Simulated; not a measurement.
Something may be wrong with this calculation of NiS.

File input.yaml:

```yaml
crystal:
  lattice:
    - [3.425, 0.0, 0.0]
    - [-1.7125, 2.966137008, 0.0]
    - [0.0, 0.0, 5.34]
  atoms:
    - { symbol: Ni, position: [0.0, 0.0, 0.5], spin: 1.0 }
    - { symbol: Ni, position: [0.0, 0.0, 0.0], spin: 1.0 }
    - { symbol: S, position: [0.6666666667, 0.3333333333, 0.75] }
    - { symbol: S, position: [0.3333333333, 0.6666666667, 0.25] }
hamiltonian:
  xc: pbesol
  pseudopotentials: { kind: paw }
magnetization:
  spin_polarized: true
kpoints:
  mp_grid: { grid: [9, 9, 5] }
  band_path:
    path:
      - [[0.0, 0.0, 0.0], [0.5, 0.0, 0.0], [0.3333333333, 0.3333333333, 0.0], [0.0, 0.0, 0.0], [0.0, 0.0, 0.5], [0.5, 0.0, 0.5], [0.3333333333, 0.3333333333, 0.5], [0.0, 0.0, 0.5]]
      - [[0.5, 0.0, 0.5], [0.5, 0.0, 0.0]]
      - [[0.3333333333, 0.3333333333, 0.0], [0.3333333333, 0.3333333333, 0.5]]
    npoints: 14
scf:
  occupations: { method: fermi_dirac, width: 0.05 }
  n_extra_bands: 10
  max_iter: 80
output:
  forces: true
  stress: true
  eigenvalues: true
  fatbands: true
total_charge: 10
```

Potentials or basis: built-in PAW.

Command:

```bash
$ dft run input.yaml --threads 2 --pin off --max-ram 5632MiB --backend cpu --events-out ev --progress --plain --runs-dir out
```

Output:

```text
Warning: RAYON_NUM_THREADS=2 ignored (pool sized by the plan → 2); use --threads N
[... 1 line left out ...]
Engine: dft, aarch64-unknown-linux-gnu
Pseudopotentials: kind: paw
Pseudopotential: Ni, paw, valence charge 18, recommended cutoff 420 eV (normal), Ni.paw
Pseudopotential: S, paw, valence charge 6, recommended cutoff 420 eV (normal), S.paw
Functional definition: PBEsol
  exchange = pbesol_x
  correlation = pbesol_c
Crystal: 4 atoms, lattice volume = 54.249 Å³
Basis set: ecut = 420 eV, 1085 PW (Γ), exchange–correlation on 48×48×72 points (8 copies of the dense FFT grid, shifted against one another)
Bands: 29, of which v1, the nominal top of the filled ones, is band 19 counted from 1 (18 counted from 0)
Symmetry: 24 space group operations
Space group: P63/mmc (ITA 194), of the structure as read, at distance tolerance 3.8e-5 Å
Magnetic group: BNS 194.263 (UNI 1493), of the structure as read, at distance tolerance 3.8e-5 Å
k-points: 36 of 405
Non-local potential: Ni, projectors of the file, l = 0: 3, l = 1: 2, l = 2: 3, l = 3: 1
Non-local potential: S, projectors of the file, l = 0: 2, l = 1: 2, l = 2: 2
PAW form: soft (Blöchl's): semilocal exchange-correlation on the pseudo side does not see the compensation charge
PAW frozen core: Ni, regenerated for the run's functional, and the local potential with it (the file was generated under x = pbe(κ = 0.804, μ = 0.2195149727645171), c = pbe(β = 0.06672455060314922))
[... 49 lines left out ...]
Entropy (-TS):   -0.051396 eV (-12.849 meV/atom)
Fermi energy:    8.296890 eV
--- Per-component energies (eV) ---
  E_band       = -950.081937
  E_kinetic    = 571.396254
  E_local      = -8698.025368  (includes V_loc(G=0)·N_el)
  E_nonlocal   = 1219.614459
  E_hartree    = 3568.024597
  E_xc         = -250.164125
  E_vxc        = -249.171912  (∫ρ·V_xc dr)
  E_paw        = -4283.039662  (= ΣΔE_a)
  E_vpaw       = -929.945926  (= ΣTr[D̂ρ^β])
  E_aug_tail   = 0.000874  (compensation charges beyond the density's cutoff)
  E_ewald      = -5611.027025
  E_core_change = 0.518476  (= ΣΔE_core)
  E_smearing   = -0.051396  (= −TS)
  E_closure    = 0.000000  (closes the sum)
  E_deformation_potential = 195.831863  (in the stress; not in F)
  Σ components = -13482.752916   (vs F -13482.752916, Δ=0.00e0)
--- Forces (eV/Å), atoms counted from 1 ---
  atom   1  Ni     0.00000000     0.00000000     0.00000000
  atom   2  Ni    -0.00000000     0.00000000    -0.00000000
  atom   3  S      0.00000000     0.00000000    -0.00000000
  atom   4  S     -0.00000000    -0.00000000     0.00000000
  max |Σ_I F_I| component: 5.78e-19 eV/Å
--- Stress (GPa, compression-positive) ---
       58.372831       0.000000       0.000000
       -0.000000      58.372831       0.000000
        0.000000       0.000000      74.553996
  P = ⅓ Tr σ = 63.7666 GPa (637.666 kbar)
[... 6 lines left out ...]
```

Problem. How did it end, and where is the flaw?

Solution. The run converged. The input holds a flaw that was put in on purpose: a charge that the system can't hold (total_charge = 10). The program doesn't stop on it, so the numbers can't be trusted though the run ends normally.

A sound run on the same cell differs in these lines of the main input:
```diff
@@ -27 +26,0 @@
-  max_iter: 80
@@ -33 +31,0 @@
-total_charge: 10
```

The runs don't all hold the same shells in valence.

Run times: of two timed runs behind this (PBEsol band structure; inputs of 4 atoms), the shorter needed 16 s of wall time and the longer 19 s, on 2 threads of Arm Neoverse V1. The hosts were shared, and the program was a development build.
